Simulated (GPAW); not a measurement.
# MgNi3C (Pm-3m) in GPAW: single point with PBEsol

Aim: the single point of MgNi3C with PBEsol.

Everything below comes from runs of GPAW 26.7.0. Logs are shortened: lines on timing, memory, paths and dates and some standing lists are left out, and cuts for length are marked. The log counts tension as positive stress, the text compression.

### Step 1. The structure

Symmetry: Pm-3m, No. 221, cubic system. Conventional cell: a = 3.809 Å, b = 3.809 Å, c = 3.809 Å, α = 90.00°, β = 90.00°, γ = 90.00°. Ni (site symmetry 4/mmm) has 2 C at 1.90 Å as nearest neighbours. Mg (site symmetry m-3m) is surrounded by 12 Ni at 2.69 Å. Around C (site symmetry m-3m) lie 6 Ni at 1.90 Å.

### Step 2. Single point, PBEsol, collinear spin, ferromagnetic start

The input, run.py:

```python
from ase import Atoms
from ase.dft.bandgap import bandgap
from ase.io import write
from ase.units import GPa
from gpaw import GPAW, PW, setup_paths

setup_paths.insert(0, '.')

atoms = Atoms(['Ni', 'Ni', 'Ni', 'Mg', 'C'],
              cell=[[3.8089, 0.0, 0.0],
                    [0.0, 3.8089, 0.0],
                    [0.0, 0.0, 3.8089]],
              scaled_positions=[[0.5, 0.5, 0.0],
                                [0.5, 0.0, 0.5],
                                [0.0, 0.5, 0.5],
                                [0.0, 0.0, 0.0],
                                [0.5, 0.5, 0.5]],
              pbc=True)
atoms.set_initial_magnetic_moments([2.0, 2.0, 2.0, 0.0, 0.0])

calc = GPAW(mode=PW(600),
            xc='PBEsol',
            kpts={'size': (6, 6, 6), 'gamma': True},
            occupations={'name': 'fermi-dirac', 'width': 0.05},
            nbands=53,
            maxiter=120,
            txt='gpaw.txt')
atoms.calc = calc
energy = atoms.get_potential_energy()
forces = atoms.get_forces()
stress = atoms.get_stress()
calc.write('gs.gpw')
write('result.traj', atoms)
print(f'Energy: {energy:.6f} eV')
print('Forces (eV/A):')
print(forces.round(4))
print('Stress (GPa):', (stress / GPa).round(3))
print('Moments:', calc.get_magnetic_moments().round(3))
print('Fermi level:', round(calc.get_fermi_level(), 4), 'eV')
print(f'Gap: {bandgap(calc)[0]:.4f} eV, direct: {bandgap(calc, direct=True)[0]:.4f} eV')
```

Potentials or basis: PAW data sets generated in the run's folder for this functional, pw.

Command:

```
$ gpaw-setup -f PBEsol C Mg Ni
$ OMP_NUM_THREADS=1 python run.py
```

gpaw.txt:

```text
__  _  _
 | _ |_)|_||  |
 |__||  | ||/\| - 26.7.0

Input parameters:
  mode=PW(ecut=600.0),
  kpts=MonkhorstPack(size=(6, 6, 6), gamma=True),
  maxiter=120,
  nbands=53,
  occupations=Occupations(name='fermi-dirac', width=0.05),
  xc=XC(name='PBEsol')

Diagonalizing LCAO Hamiltonian
Converting LCAO to pw mode
   .--------.
  /|        |
 * |        |
 |Ni   C    |
 | |        |
 | .-Ni-----.
 |/    Ni  /
 Mg-------*

Atoms  # Å, Bohr magnetons
|   | symbol |        x |        y |        z |    initial magnetic moments |
|---|--------|----------|----------|----------|-----------------------------|
| 0 |     Ni | 1.904450 | 1.904450 | 0.000000 | ( 0.0000,  0.0000,  2.0000) |
| 1 |     Ni | 1.904450 | 0.000000 | 1.904450 | ( 0.0000,  0.0000,  2.0000) |
| 2 |     Ni | 0.000000 | 1.904450 | 1.904450 | ( 0.0000,  0.0000,  2.0000) |
| 3 |     Mg | 0.000000 | 0.000000 | 0.000000 | ( 0.0000,  0.0000,  0.0000) |
| 4 |      C | 1.904450 | 1.904450 | 1.904450 | ( 0.0000,  0.0000,  0.0000) |

Unit cell  # Å
| periodic |        x |        y |        z |  lengths |    angles |
|----------|----------|----------|----------|----------|-----------|
|      yes | 3.808900 | 0.000000 | 0.000000 | 3.808900 | 90.000000 |
|      yes | 0.000000 | 3.808900 | 0.000000 | 3.808900 | 90.000000 |
|      yes | 0.000000 | 0.000000 | 3.808900 | 3.808900 | 90.000000 |

Number of symmetries: 48
Symmetry operations  # r_c * U_cc + t_c -> r_c
|    | kind |            matrix            |
|----|------|------------------------------|
|  0 |  E   |  1, 0, 0,  0, 1, 0,  0, 0, 1 |
|  1 |  σ   |  1, 0, 0,  0, 1, 0,  0, 0,-1 |
|  2 |  σ   |  1, 0, 0,  0, 0, 1,  0, 1, 0 |
|  3 |  C4  |  1, 0, 0,  0, 0, 1,  0,-1, 0 |
|  4 |  C4  |  1, 0, 0,  0, 0,-1,  0, 1, 0 |
|  5 |  σ   |  1, 0, 0,  0, 0,-1,  0,-1, 0 |
|  6 |  σ   |  1, 0, 0,  0,-1, 0,  0, 0, 1 |
|  7 |  C2  |  1, 0, 0,  0,-1, 0,  0, 0,-1 |
|  8 |  σ   |  0, 1, 0,  1, 0, 0,  0, 0, 1 |
|  9 |  C2  |  0, 1, 0,  1, 0, 0,  0, 0,-1 |
| 10 |  C3  |  0, 1, 0,  0, 0, 1,  1, 0, 0 |
| 11 |  S6  |  0, 1, 0,  0, 0, 1, -1, 0, 0 |
| 12 |  S6  |  0, 1, 0,  0, 0,-1,  1, 0, 0 |
| 13 |  C3  |  0, 1, 0,  0, 0,-1, -1, 0, 0 |
| 14 |  C4  |  0, 1, 0, -1, 0, 0,  0, 0, 1 |
| 15 |  S4  |  0, 1, 0, -1, 0, 0,  0, 0,-1 |
| 16 |  C3  |  0, 0, 1,  1, 0, 0,  0, 1, 0 |
| 17 |  S6  |  0, 0, 1,  1, 0, 0,  0,-1, 0 |
| 18 |  σ   |  0, 0, 1,  0, 1, 0,  1, 0, 0 |
| 19 |  C4  |  0, 0, 1,  0, 1, 0, -1, 0, 0 |
| 20 |  C2  |  0, 0, 1,  0,-1, 0,  1, 0, 0 |
| 21 |  S4  |  0, 0, 1,  0,-1, 0, -1, 0, 0 |
| 22 |  S6  |  0, 0, 1, -1, 0, 0,  0, 1, 0 |
| 23 |  C3  |  0, 0, 1, -1, 0, 0,  0,-1, 0 |
| 24 |  S6  |  0, 0,-1,  1, 0, 0,  0, 1, 0 |
| 25 |  C3  |  0, 0,-1,  1, 0, 0,  0,-1, 0 |
| 26 |  C4  |  0, 0,-1,  0, 1, 0,  1, 0, 0 |
| 27 |  σ   |  0, 0,-1,  0, 1, 0, -1, 0, 0 |
| 28 |  S4  |  0, 0,-1,  0,-1, 0,  1, 0, 0 |
| 29 |  C2  |  0, 0,-1,  0,-1, 0, -1, 0, 0 |
| 30 |  C3  |  0, 0,-1, -1, 0, 0,  0, 1, 0 |
[... 131 lines left out ...]
    |   2p |  2.000 |      -5.232 |    0.635 |
    |    s |        |      13.563 |    0.635 |
    |    p |        |      21.979 |    0.635 |
    |    d |        |       0.000 |    0.635 |

    Using partial waves for C as LCAO basis

Reference energy: -130458.413787  # eV

eigensolver:
  PPCG
  Converge bands: occupied
  niter=2

density mixing:
  MSR1-Mixer
  Pratt-step length: 0.05
  Maximum mixing coefficient: 0.75
  Old densities: 10
  SVD Regularization: 0.005
  Good broyden scale: 1.0
  Trust region scale: 1.0
  Backstep threshold: 4.0
  History deletion threshold: 6.0
  Fourier metric: weight=20.0, sigma=0.015

occupation numbers:
  Fermi-Dirac:
    width: 0.0500  # eV

poisson solver:
  ecut: 4800.0  # eV

xc functional:
  name: PBEsol with 2 nearest neighbor stencil

convergence criteria:
- Maximum [total energy] change in last 3 cyles: 0.0005 eV / valence electron
- Maximum integral of absolute [dens]ity change: 0.0001 electrons / valence electron
- Maximum integral of absolute [eigenst]ate change: 4e-08 eV^2 / valence electron
maximum number of iterations: 120

SCF iterations
|iter     | |      energy | eigst |  dens |  magmom |
|---------|-|-------------|-------|-------|---------|
|iter:   1| |  -35.362529 | +0.59 |       |  +6.0070|
|iter:   2| |  -35.256916 | -1.21 | -0.93 |  +5.8081|
|iter:   3| |  -36.890899 | -1.69 | -1.00 |  +3.9744|
|iter:   4| |  -35.943831 | -2.07 | -1.00 |  +2.7940|
|iter:   5| |  -36.056824 | -2.06 | -1.31 |  +1.1067|
|iter:   6| |  -35.979735 | -3.05 | -1.66 |  +0.7673|
|iter:   7| |  -36.012969 | -3.50 | -1.97 |  +0.3824|
|iter:   8| |  -36.023690 | -4.05 | -2.25 |  +0.2546|
|iter:   9| |  -36.025430c| -4.36 | -2.57 |  +0.1782|
|iter:  10| |  -36.025501c| -5.53 | -3.15 |  +0.1232|
|iter:  11| |  -36.025488c| -5.67 | -3.33 |  +0.0550|
|iter:  12| |  -36.025483c| -6.67 | -3.68 |  +0.0284|
|iter:  13| |  -36.025482c| -7.11 | -3.93 |  +0.0099|
|iter:  14| |  -36.025483c| -7.76c| -4.40c|  +0.0030|

Converged in 14 steps
Energy contributions relative to reference atoms: (reference = -130458.413787)

Energy contributions:
  Kinetic:          23.405327
  Coulomb:         -15.642245
  Zero:              0.143981
  External:          0.000000
  Xc:              -43.912164
  Entropy:          -0.040763
  Spinorbit:         0.000000
  ----------------------------
  Free energy:     -36.045864
  Extrapolated:    -36.025483

dipole moment: (-13.247992, -13.247992, -13.247992)  # |e|*Ang

Total magnetic moment: (0.000000, 0.000000, 0.002995)

Local magnetic moments
|        x |        y |        z |
|----------|----------|----------|
| 0.000000 | 0.000000 | 0.000970 |  # Ni   0
| 0.000000 | 0.000000 | 0.000970 |  # Ni   1
| 0.000000 | 0.000000 | 0.000970 |  # Ni   2
| 0.000000 | 0.000000 | 0.000005 |  # Mg   3
| 0.000000 | 0.000000 | 0.000062 |  # C    4

Fermi level: 7.671
Eigenvalues  # (at kpt = [0.000, 0.000, 0.000])
| band index |      eig [eV] | occ [0-1] |      eig [eV] | occ [0-1] |
|------------|---------------|-----------|---------------|-----------|
|          0 |       -67.058 |     1.000 |       -67.058 |     1.000 |
|        ... |               |           |               |           |
|         24 |         6.023 |     1.000 |         6.024 |     1.000 |
|         25 |         6.327 |     1.000 |         6.328 |     1.000 |
|         26 |         6.327 |     1.000 |         6.328 |     1.000 |
|         27 |         6.327 |     1.000 |         6.328 |     1.000 |
|         28 |         6.952 |     1.000 |         6.953 |     1.000 |
|         29 |         6.952 |     1.000 |         6.953 |     1.000 |
[... 8 lines left out ...]
|         38 |        19.247 |     0.000 |        19.248 |     0.000 |
|         39 |        19.247 |     0.000 |        19.248 |     0.000 |
|        ... |               |           |               |           |
|         52 |        29.380 |     0.000 |        29.380 |     0.000 |

No gap
No difference between direct/indirect transitions

Forces  # eV/Ang
|        x |        y |       z |
|----------|----------|---------|
|  0.00000 | -0.00000 | 0.00000 |  # Ni   0
|  0.00000 |  0.00000 | 0.00000 |  # Ni   1
|  0.00000 |  0.00000 | 0.00000 |  # Ni   2
| -0.00000 | -0.00000 | 0.00000 |  # Mg   3
| -0.00000 |  0.00000 | 0.00000 |  # C    4

Stress tensor  # eV/Ang^3
|        x |        y |        z |
|----------|----------|----------|
| 0.021105 | 0.000000 | 0.000000 |
| 0.000000 | 0.021105 | 0.000000 |
| 0.000000 | 0.000000 | 0.021105 |

# Writing to gs.gpw (mode='')
```

It took 1.7 min on 1 thread of Arm Neoverse V2, shared host; peak memory 0.25 GiB.

What came out:

| Property | Result |
| --- | --- |
| Free energy | -36.0459 eV |
| Pressure | -3.4 GPa |
| Band gap on the k mesh | none (metal or under the smearing width) |
| Net moment | 0.00 μB per cell |

Caveat: the cutoff is short for stress and forces, so pressures can be off by a GPa or more; the starting moments collapsed, and a magnetic state may lie lower; the stock nickel data set gives pressures a few GPa off other programs.
